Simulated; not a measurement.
The system is BaHCl.

```
CELL_PARAMETERS angstrom
4.40800 0.00000 0.00000
0.00000 4.40800 0.00000
0.00000 0.00000 7.20200
ATOMIC_POSITIONS crystal
Ba 0.50340 0.99109 0.78485
Ba 0.99889 0.49487 0.21950
Cl 0.49285 0.99703 0.35110
Cl 0.00271 0.49801 0.65119
H 0.49634 0.49664 0.00379
H 0.00100 0.00605 0.99955
```

The cell isn't the ideal one: atoms moved at random, drawn with an rms of 0.05 Å.

A run of the program on this cell left the log below. Logs are shortened: lines on timing, memory, paths and dates and some standing lists are left out, and cuts for length are marked.

```text
Warning: RAYON_NUM_THREADS=2 ignored (pool sized by the plan → 2); use --threads N
Engine: dft, aarch64-unknown-linux-gnu
Pseudopotentials: kind: paw
Pseudopotential: Ba, paw, valence charge 10, recommended cutoff 420 eV (normal), Ba.paw
Pseudopotential: Cl, paw, valence charge 7, recommended cutoff 420 eV (normal), Cl.paw
Pseudopotential: H, paw, valence charge 1, recommended cutoff 420 eV (normal), H.paw
Functional definition: PBE
  parameter kappa = 0.804
  parameter beta = 0.06672455060314922
  exchange = pbe_x(kappa = kappa, mu = beta*pi^2/3)
  correlation = pbe_c(beta = beta)
Crystal: 6 atoms, lattice volume = 139.938 Å³
Basis set: ecut = 420 eV, 2713 PW (Γ), exchange–correlation on 60×60×100 points (8 copies of the dense FFT grid, shifted against one another)
Bands: 24, of which v1, the nominal top of the filled ones, is band 18 counted from 1 (17 counted from 0)
Symmetry: 1 space group operations
Space group: P1 (ITA 1), of the structure as read, at distance tolerance 5.2e-5 Å
k-points: 76 of 144 (time reversal used)
Non-local potential: Ba, projectors of the file, l = 0: 3, l = 1: 2, l = 2: 2, l = 3: 2
Non-local potential: Cl, projectors of the file, l = 0: 2, l = 1: 2, l = 2: 2
Non-local potential: H, projectors of the file, l = 0: 2, l = 1: 1
PAW form: soft (Blöchl's): semilocal exchange-correlation on the pseudo side does not see the compensation charge
PAW one-centre angular grid: Ba, 194 points (default); XC on 64 Gauss nodes
PAW one-centre angular grid: Cl, 110 points (default); XC on 64 Gauss nodes
PAW one-centre angular grid: H, 110 points (default); XC on 64 Gauss nodes
Initial density: superposition of atomic densities (neutral atoms: chi_scale 0, normalization atom), corrected by the library's trained network
Initial wavefunctions: pseudopotential atomic-orbital guess
Functional: x = pbe(κ = 0.804, μ = 0.2195149727645171), c = pbe(β = 0.06672455060314922)
SCF iter   1: F=—  HF=-14099.389308 eV  |F-HF|=—  |Δ(HF+E_count)|=         —  Δρ=9.46e-4  dr2=1.10e-3  ethr=1.77e-3  ⟨swp⟩=9.4  Hψ=11097  notcnv=0
preconditioner: auto → Resta (q_TF=auto, 2.176 Å⁻¹)  ε∞=3.1  [insulator: Δε(μ)=3.245 eV  Ē_g=12.244 eV  σ=0.050 eV  W_gap=1.00  n_scr=20 (ndim 8)  ℏωp=17.8 eV  f_vac=0.001  D(μ)=0.00/eV (n_scr^D=0)  ε∞_Penn≈3.1]
SCF iter   2: F=—  HF=-14099.390864 eV  |F-HF|=—  |Δ(HF+E_count)|=   1.56e-3  Δρ=5.99e-4  dr2=3.77e-4  ethr=3.04e-6  ⟨swp⟩=2.1  Hψ=3714  notcnv=0  defer=3
SCF iter   3: F=—  HF=-14099.391005 eV  |F-HF|=—  |Δ(HF+E_count)|=   1.40e-4  Δρ=3.58e-4  dr2=1.04e-4  ethr=1.05e-6  ⟨swp⟩=2.3  Hψ=2895  notcnv=0  defer=2
automatic band count: iteration 3 solves 23 bands in place of 24: the levels show a gap, and the empty bands left out lie too high to hold charge; the band table lists the bands solved (type scf.n_extra_bands for more)
SCF iter   4: F=—  HF=-14099.391180 eV  |F-HF|=—  |Δ(HF+E_count)|=   1.76e-4  Δρ=6.11e-5  dr2=6.76e-6  ethr=2.90e-7  ⟨swp⟩=2.0  Hψ=2915  notcnv=0  defer=2
SCF iter   5: F=—  HF=-14099.391211 eV  |F-HF|=—  |Δ(HF+E_count)|=   3.04e-5  Δρ=2.78e-5  dr2=1.73e-6  ethr=1.88e-8  ⟨swp⟩=2.5  Hψ=3019  notcnv=0  defer=2
SCF iter   6: F=—  HF=-14099.391210 eV  |F-HF|=—  |Δ(HF+E_count)|=   4.40e-7  Δρ=6.55e-6  dr2=1.18e-7  ethr=4.80e-9  ⟨swp⟩=2.5  Hψ=3019  notcnv=0  defer=2
SCF iter   7: F=-14099.391210 eV  HF=-14099.391210 eV  |F-HF|=7.61e-9  |Δ(HF+E_count)|=   2.81e-8  Δρ=2.02e-6  dr2=1.03e-8  ethr=2.78e-10  ⟨swp⟩=7.6  Hψ=7664  notcnv=0
SCF 1 converged in 7 iterations: F = -14099.391210 eV  dr2 = 1.03e-8
  greatest PAW one-centre occupation: 0.955 electrons in one spin orbital (limit 2), on the Ba atom at site 0 (counted from 0), in its partial waves of l = 0
SCF converged after 7 iterations
Free energy (F): -14099.391210 eV
Harris-Foulkes:  -14099.391210 eV  (|F-HF|=7.61e-9)
Internal energy: -14099.391210 eV  (E = F + TS)
E sigma→0 (E₀):  -14099.391210 eV
Fermi energy:    6.763913 eV
--- Per-component energies (eV) ---
  E_band       = -139.852793
  E_kinetic    = 687.486363
  E_local      = -1026.575180  (includes V_loc(G=0)·N_el)
  E_nonlocal   = 173.220360
  E_hartree    = 317.014403
  E_xc         = -570.816525
  E_vxc        = -541.616309  (∫ρ·V_xc dr)
  E_paw        = -11771.078661  (= ΣΔE_a)
  E_vpaw       = -66.393923  (= ΣTr[D̂ρ^β])
  E_aug_tail   = -0.002135  (compensation charges beyond the density's cutoff)
  E_ewald      = -1908.639834
  E_smearing   = -0.000000  (= −TS)
  E_closure    = -0.000000  (closes the sum)
  Σ components = -14099.391210   (vs F -14099.391210, Δ=0.00e0)
--- Forces (eV/Å), atoms counted from 1 ---
  atom   1  Ba    -0.03932492     0.09376392     0.47080474
  atom   2  Ba    -0.02833696     0.05101012    -0.50272951
  atom   3  Cl     0.06122584    -0.00985270    -0.07489517
  atom   4  Cl    -0.02163015    -0.03222584     0.10717263
  atom   5  H      0.03226923    -0.01483613    -0.02598887
  atom   6  H     -0.00420161    -0.08785767     0.02563901
  max |Σ_I F_I| component: 2.83e-6 eV/Å
--- Stress (GPa, compression-positive) ---
        0.266361      -0.001521       0.088639
       -0.001521       0.286419      -0.028687
        0.088639      -0.028687       0.997832
  P = ⅓ Tr σ = 0.5169 GPa (5.169 kbar)
--- Band table (eV; the first three rows and the last of 76) ---
  k-point 0: bands = ["-20.7245", "-20.6805", "-9.2716", "-8.9248", "-6.0142", "-5.8965", "-5.8921", "-5.8004", "-5.7691", "-5.7648", "2.2586", "2.6108", "2.6120", "2.9710", "3.1661", "3.1683", "4.2237", "4.8453", "8.9151", "9.5403", "9.8517", "10.0701", "10.1096"]
  k-point 1: bands = ["-20.7203", "-20.6847", "-9.2832", "-8.9252", "-6.0629", "-5.8825", "-5.8783", "-5.7839", "-5.7795", "-5.7013", "2.1826", "2.5609", "2.6020", "2.6037", "3.1743", "3.1772", "4.7106", "4.8617", "8.5426", "9.4776", "10.1764", "10.2005", "10.5292"]
  k-point 2: bands = ["-20.7148", "-20.6902", "-9.2942", "-8.9262", "-6.0891", "-5.8625", "-5.8581", "-5.8045", "-5.8002", "-5.6250", "2.1252", "2.2633", "2.5934", "2.5947", "3.1828", "3.1856", "4.8787", "5.0763", "8.3122", "9.3423", "10.3578", "10.3689", "11.0785"]
  k-point 75: bands = ["-20.6656", "-20.6611", "-9.0594", "-9.0555", "-6.2221", "-6.2219", "-6.0748", "-6.0746", "-5.8114", "-5.8059", "2.1642", "2.1647", "2.5000", "2.5045", "3.1121", "3.1124", "4.8149", "4.8165", "10.3570", "10.3797", "10.9757", "10.9759", "12.3619"]
```

Question: What input gives this log?

Answer: Single point with PBE, no spin polarisation. The files as run (others can give the same):

input.yaml
```yaml
crystal:
  lattice:
    - [4.408, 0.0, 0.0]
    - [0.0, 4.408, 0.0]
    - [0.0, 0.0, 7.202]
  atoms:
    - { symbol: Ba, position: [0.503399, -0.008908, 0.784849] }
    - { symbol: Ba, position: [-0.001111, 0.494873, 0.219499] }
    - { symbol: Cl, position: [0.492851, -0.002965, 0.351104] }
    - { symbol: Cl, position: [0.002711, 0.49801, 0.65119] }
    - { symbol: H, position: [0.496338, 0.496641, 0.003788] }
    - { symbol: H, position: [0.000995, 0.00605, -0.000451] }
hamiltonian:
  xc: pbe
  pseudopotentials: { kind: paw }
kpoints:
  mp_grid: { grid: [6, 6, 4] }
scf:
  occupations: { method: fermi_dirac, width: 0.05 }
output:
  forces: true
  stress: true
  eigenvalues: true
```

Potentials or basis: built-in PAW.
The run is started by
```sh
$ dft run input.yaml --threads 2 --pin off --max-ram 5120MiB --backend cpu --events-out ev --progress --plain --runs-dir out
```

Caveat: spin-orbit coupling is left out, which moves the levels of the heavy elements.

Time and hardware: the PBE single point behind this (6 atoms in its input) took 10 s of wall time on 2 threads of Arm Neoverse V2, with a peak memory of 0.47 GiB. The host was shared with other jobs. The program was a development build.
